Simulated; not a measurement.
# Ideal shear of a crystal plane in BaTiO3

Method: DFT PBE, scalar-relativistic, plane waves, PAW. Settings: plane waves to 420 eV, k-mesh 6×6×2 (Γ-centred), Gaussian smearing 0.05 eV. No spin polarisation. Energies are free energies at this smearing, counted from the undisturbed cell; pressure is positive in compression.

The starting cell (relaxed at this level; it needn't be the usual structure):

```yaml
crystal:
  lattice:
    - [2.86307, -1.65299, -2.35630]
    - [0.00000, 3.30599, -2.35630]
    - [8.58921, 4.95898, 7.06890]
  atoms:
    - { symbol: Ba, position: [0.99505, 0.99505, 0.91940] }
    - { symbol: Ba, position: [0.99505, 0.99505, 0.25273] }
    - { symbol: Ba, position: [0.99505, 0.99505, 0.58607] }
    - { symbol: Ti, position: [0.48081, 0.48081, 0.09081] }
    - { symbol: Ti, position: [0.48081, 0.48081, 0.42415] }
    - { symbol: Ti, position: [0.48081, 0.48081, 0.75748] }
    - { symbol: O, position: [0.51161, 0.02223, 0.08055] }
    - { symbol: O, position: [0.51161, 0.02223, 0.41388] }
    - { symbol: O, position: [0.51161, 0.02223, 0.74721] }
    - { symbol: O, position: [0.02223, 0.51161, 0.08055] }
    - { symbol: O, position: [0.02223, 0.51161, 0.41388] }
    - { symbol: O, position: [0.02223, 0.51161, 0.74721] }
    - { symbol: O, position: [0.51161, 0.51161, 0.24367] }
    - { symbol: O, position: [0.51161, 0.51161, 0.57701] }
    - { symbol: O, position: [0.51161, 0.51161, 0.91034] }
```

The cut lies on the cell's a–b face, a (1 0 1) plane (indices in the standard cell, whose axes needn't be the Cartesian ones shown) of area 16.48 Å², between layers 1.96 Å apart. Vector c is tilted by f times 1·a + 0·b (length 4.060 Å) with the atoms' Cartesian places fixed: one unrelaxed fault a cell. The traction is dγ/du, the slope of γ against the slip u in Å.

| f | γ (mJ/m²) | traction (GPa) |
| --- | --- | --- |
| 0.0000 | 0 | 0.0 |
| 0.1000 | 373 | 18.6 |
| 0.2000 | 1510 | 37.0 |
| 0.3000 | 3259 | 46.7 |
| 0.4000 | 4990 | 33.9 |
| 0.6000 | 4812 | -36.4 |
| 0.8000 | 1430 | -34.5 |

Task: Read off the first barrier and the stress needed to climb it, and compare with Frenkel's sinusoid.

Result: The traction changes sign between f = 0.400 and 0.600, so by linear interpolation the first maximum lies at f = 0.497, a slip of 2.02 Å, with γ ≈ 5617 mJ/m², which stands in for the unstable fault energy γ_us, and the steepest sampled slope before it is 46.7 GPa. A sinusoid γ = γ_us sin²(πu/λ) with its maximum there has λ = 4.03 Å and a largest slope πγ_us/λ = 43.8 GPa (1 mJ/m² per Å = 0.01 GPa). The stand-in is too high: the stress and forces give a traction of 6.9 GPa across the line at this point, so it is no saddle, and slip that bends off the line crosses lower.

Task: Is there a metastable fault on this line?

Result: Apart from points where γ returns to about zero, no local minimum shows among the samples, so at this sampling the line offers no fault for a dislocation to split on; a fault can still lie off the line.

The cut is rigid; relaxing the faces lowers these energies and usually the stresses.

Cost: 7 runs of about 7.5 core-minutes in all, on Arm Neoverse V1 (shared hosts).